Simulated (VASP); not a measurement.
# HgS under changes of volume

One of the cells (24.020 Å³/atom); the others are scaled copies at fixed shape and fractional positions:

```xyz
6
Lattice="4.1725 0.0000 0.0000 -2.0862 3.6134 0.0000 0.0000 0.0000 9.5589" Properties=species:S:1:pos:R:3 pbc="T T T"
Hg    0.5846    1.0125    0.0000
Hg   -1.5017    2.6010    3.1863
Hg    3.0033    0.0000    6.3726
S     1.0663    1.8468    4.7794
S    -1.0200    1.7666    7.9657
S     2.0399    0.0000    1.5931
```

Measurements of this composition are mostly on another form, of space group No. 152.

```yaml
Program: VASP 6.6.1
Functional: PBEsol
Potentials_or_basis: VASP PAW PBE potentials, release 64 (Hg, S)
Cutoff: 520 eV
k_mesh: 8 × 8 × 3
Occupations: fermi-dirac, width 0.05 eV
Spin: no spin polarisation
```

```csv
volume (Å³/atom),energy over the lowest point (meV/atom),pressure (GPa),gap on the mesh (eV),largest force (eV/Å)
22.136,31.67,6.1,1.56,0.875
22.607,16.42,4.2,1.49,0.653
23.078,6.44,2.5,1.43,0.449
24.020,0.00,-0.4,1.32,0.087
24.491,?,?,?,?
24.962,8.40,-2.6,1.21,0.219
```

Problem. What does the run at 24.491 Å³/atom give?

Solution. Energy over the lowest point 2.56 meV/atom; pressure -1.6 GPa; gap on the mesh 1.26 eV; largest force 0.072 eV/Å.

Worked out: A Birch-Murnaghan fit of order 3 (a polynomial in V^(-2/3)) to the other rows has its minimum at 23.92 Å³/atom with B0 = V·E''(V) = 65 GPa and B' = 5.0 at fixed shape and positions, which overstates the stiffness. It gives 2.56 meV/atom at 24.491 Å³/atom, against the run's 2.56, and -dE/dV = -1.5 GPa, against -1.6. A straight line through the other rows of the gap, of slope -2.88 eV per unit of ln V, gives 1.26 eV, against the run's 1.26.

Energies are extrapolated to zero smearing.

Caveats: the PAW data sets were made with another functional, which shifts forces and pressure a little; spin-orbit coupling is left out, which moves the levels of the heavy elements; an odd mesh through Γ misses points on the zone boundary, where band edges often lie.

Cost: 6 timed runs behind this (PBEsol equation of state; inputs of 6 atoms) took 58 to 84 s of wall time each (median 69 s), on 2 MPI ranks of Intel Xeon 6975P-C (Granite Rapids). Launch command: `mpirun -np 2 vasp_std > vasp.out`. The hosts were shared, so the times are rough.
